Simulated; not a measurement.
The system is TiSeS.

```xyz
3
Lattice="3.4883 0.0000 0.0000 -1.7441 3.0209 0.0000 0.0000 0.0000 6.1819" Properties=species:S:1:pos:R:3 pbc="T T T"
Se    1.7441    1.0070    1.5035
Ti    0.0000    2.0140    6.0952
S     0.0000    0.0000    4.7651
```

The cell comes from a database or a generator and needn't be the stable form of this composition.

```yaml
Program: an electronic-structure code
Task: relaxation of cell and atoms
Functional: PBEsol
Potentials_or_basis: built-in PAW
Cutoff: "420 eV (not typed: the program's choice for these potentials)"
k_mesh: 9 × 9 × 5
Occupations: fermi-dirac, width 0.05 eV
Spin: no spin polarisation
```

At the start: volume 21.71 Å³/atom.

Task: How do energy, volume and symmetry change on relaxing?

Result: It ends after 7 steps and the volume is 19.71 Å³/atom (-9.2 %); space group P3m1 (No. 156, to 0.05 Å).

Step by step:
```tsv
step	energy change (eV)	largest force (eV/Å)	volume (Å³)
1	0.0000	0.1532	65.14
2	-0.0238	0.2569	59.13
3	-0.0420	0.1023	60.24
4	-0.0449	0.0404	59.62
5	-0.0454	0.0090	59.00
6	-0.0454	0.0005	59.14
7	-0.0449	0.0005	59.14
```

Final structure:
```
Se Ti S
1.0
     3.40909    0.00000    0.00000
    -1.70455    2.95236    0.00000
     0.00000    0.00000    5.87556
Se Ti S
1 1 1
Direct
  0.66667 0.33333 0.26038
  0.33333 0.66667 0.98493
  0.00000 0.00000 0.75469
```

Caveat: the plane-wave basis is chosen anew once the cell has moved, so the energies of steps on either side of that aren't comparable; this functional lacks dispersion, which binds the layers, so the pressure and a relaxed spacing across them are unreliable; the PAW data sets come from PBE, with cores solved anew for the run's functional, which leaves a small shift of forces and pressure.

The PBEsol cell relaxation behind this (3 atoms in its input) took 54 s (wall time) on 2 threads of Intel Xeon at 2.5 GHz (Skylake/Cascade Lake), with a peak memory of 0.46 GiB. The command was `dft run input.yaml --threads 2 --pin off --max-ram 5632MiB --backend cpu --events-out ev --progress --plain --runs-dir out`. The host was shared, and the program was a development build.
